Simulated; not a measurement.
**ZnAg: the effect of functional**

ZnAg:

```
Ag Zn
1.0
     3.15600    0.00000    0.00000
     0.00000    3.15600    0.00000
     0.00000    0.00000    3.15600
Ag Zn
1 1
Cartesian
  0.0000 0.0000 0.0000
  1.5780 1.5780 1.5780
```

Alike in all runs:

- Program: an electronic-structure code
- Task: band structure
- Potentials or basis: all-electron LAPW, scalar-relativistic
- Cutoff: 261 eV (chosen from the basis error)
- Basis error allowed: 0.001 eV/atom
- k mesh: 8 × 8 × 8
- Occupations: fermi-dirac, width 0.05 eV
- Spin: no spin polarisation

```csv
functional,pressure (GPa)
PBEsol,?
LDA,-7.9
r2SCAN,-1.2
```

What does the run with functional PBEsol give?

Pressure -3.6 GPa.

Cost: 3 timed runs behind this (inputs of 2 atoms) needed 11 to 15 s of wall time each, on one thread of Arm Neoverse V2. The hosts were shared, and the program was a development build.
